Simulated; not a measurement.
Runs of the program on CuF2. Symmetry: I4/mmm, No. 139, tetragonal system. Conventional cell: a = 3.733 Å, b = 3.733 Å, c = 11.934 Å, α = 90.00°, β = 90.00°, γ = 90.00°. Cu (site symmetry 4/mmm) has 4 F at 1.87 Å as nearest neighbours. F (site symmetry mmm) has 2 Cu at 1.87 Å as nearest neighbours. The cell comes from a database or a generator and needn't be the stable form of this composition.

```tsv
screening (1/Å)	gap on the mesh (eV)	pressure (GPa)
0.2	none	-0.6
0.1	none	(a)
0.4	none	-0.5
0.15	none	-0.6
0.3	none	-0.6
0.6	none	-0.4
```

Alike in all rows: task single point; level HSE06 form with a typed share of exact exchange; potentials or basis built-in PAW; no spin polarisation; cell as given; k mesh 5 × 5 × 5; cutoff (eV) 420; smearing fermi-dirac 0.05 eV; the mesh is coarse, so values aren't converged.

Problem. Fill in the values left out.

Solution. (a) -0.7.

Caveats: all runs use coarse meshes; an odd number of electrons without spin polarisation forces a metal; a magnetic or distorted state may lie lower; the run has no spin polarisation; the PAW data sets come from PBE, with cores solved anew for the run's functional, which leaves a small shift of forces and pressure; the thresholds are loose for stress.

A gap of «none» marks a metal or a gap under the smearing width.

Cost: 6 timed runs behind this (inputs of 3 atoms) took 38 to 47 s of wall time each (median 38 s), on 2 threads of Arm Neoverse V1. Launch command: `dft run input.yaml --threads 2 --pin off --max-ram 5632MiB --backend cpu --events-out ev --progress --plain --runs-dir out`. The hosts were shared, so the times are rough. The program was a development build.
